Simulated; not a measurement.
## TiRh: how the axes shrink under pressure

TiRh, P4/mmm, a = 2.926 Å, c = 3.370 Å. The structure is a COD entry; whether it is the stable form wasn't checked. The program: PBEsol, PAW, 420 eV, Γ-centred 14×14×12 mesh on 2 atoms, Gaussian smearing 0.10 eV; no spin polarisation. Cell and atoms are relaxed at each pressure, and no other structure is tried, so the rows at high pressure may lie past a change of phase. y = 100 ln(c/c0) with c0 = 3.3702 Å, so nearly a change in per cent. The pressures are the targets, met within 0.05 GPa.

```
P (GPa) y  100 ln(a/a0)
   -3.0      ?             ?
    0.0   0.00          0.00
    3.0  -0.46         -0.45
    8.0  -1.17         -1.18
   15.0  -2.07         -2.08
   30.0  -3.74         -3.73
   60.0  -5.69         -6.65
```

**Question.** Fit y = c1 P + c2 P² to the other rows, give the linear compressibility along c, and predict the missing y.

**Answer.** Least squares on the rows shown. y = −0.1538 P + 0.0009828 P². The linear compressibility along c is −c1/100 = 1.54 per TPa, against 1.43 along a from the same fit to the last column (its missing entry is 0.50): the crystal is about as stiff along both at low pressure. The runs next to zero pressure give 1.60 and 1.59, so a parabola over the whole range misstates the start. At P = -3.0 the fit asked for gives 0.47. The run gave 0.50, so the fit is 0.03 too low, 0.48 % of the span of the series, against an rms of 0.009 on the fitted rows. The row lies outside the fitted range. With a term in P³ added, a fit to the same known rows predicts 0.47, no real gain.

The mesh isn't the same in all rows (14×14×12, 16×16×14).

Time and hardware: 7 of the runs behind this (inputs of 2 atoms) took 24 to 41 s of wall time each (median 25 s), on one thread of Arm Neoverse V2. Among them: PBEsol cell relaxation, 34 s. Launch command: `dft run input.yaml --threads 1 --pin off --max-ram 2560MiB --backend cpu --events-out ev --progress --plain --runs-dir out`. The hosts were shared, and the program was a development build.
